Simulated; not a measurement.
**Y: the effect of target pressure**

Crystal: Y.

```xyz
2
Lattice="3.6474 0.0000 0.0000 -1.8237 3.1587 0.0000 0.0000 0.0000 5.7306" Properties=species:S:1:pos:R:3 pbc="T T T"
Y     1.8237    1.0529    4.2980
Y     0.0000    2.1058    1.4326
```

Alike in all runs:

| Property | Result |
| --- | --- |
| Program | unnamed code |
| Task | relaxation of cell and atoms |
| Functional | r2SCAN |
| Potentials or basis | built-in PAW |
| Cutoff | 500 eV (not typed: the program's choice for these potentials) |
| k mesh | 8 × 8 × 5 |
| Occupations | fermi-dirac, width 0.05 eV |
| Spin | no spin polarisation |

Each run relaxes the cell or the atoms first.

```csv
target pressure,relaxed volume (Å³/atom)
0 GPa,33.57
2 GPa,32.04
5 GPa,30.17
10 GPa,27.65
20 GPa,24.24
30 GPa,?
```

Question: What does the run with target pressure 30 GPa give?

Answer: Relaxed volume 21.99 Å³/atom.

Worked out: In Murnaghan's law V^(-B') rises as a straight line in P. The other rows fit best with B' = 2.3, V0 = 33.55 Å³/atom and B0 = 41 GPa, which gives 21.89 Å³/atom at 30 GPa, against the run's 21.99.

Caveats: the plane-wave basis is chosen anew once the cell has moved, so the energies of steps on either side of that aren't comparable; the PAW data sets come from PBE, with cores solved anew for the run's functional, which leaves a small shift of forces and pressure; the volume moved by over 15 % (some runs).

Runs at the PBE level aren't shown here.

Cost: 6 timed runs behind this (r2SCAN cell relaxation; inputs of 2 atoms) took 7.7 to 13 s of wall time each (median 10 s), on 2 threads of Arm Neoverse V2. Launch command: `dft run input.yaml --threads 2 --pin off --max-ram 5632MiB --backend cpu --events-out ev --progress --plain --runs-dir out`. The hosts were shared, so the times are rough. The program was a development build.
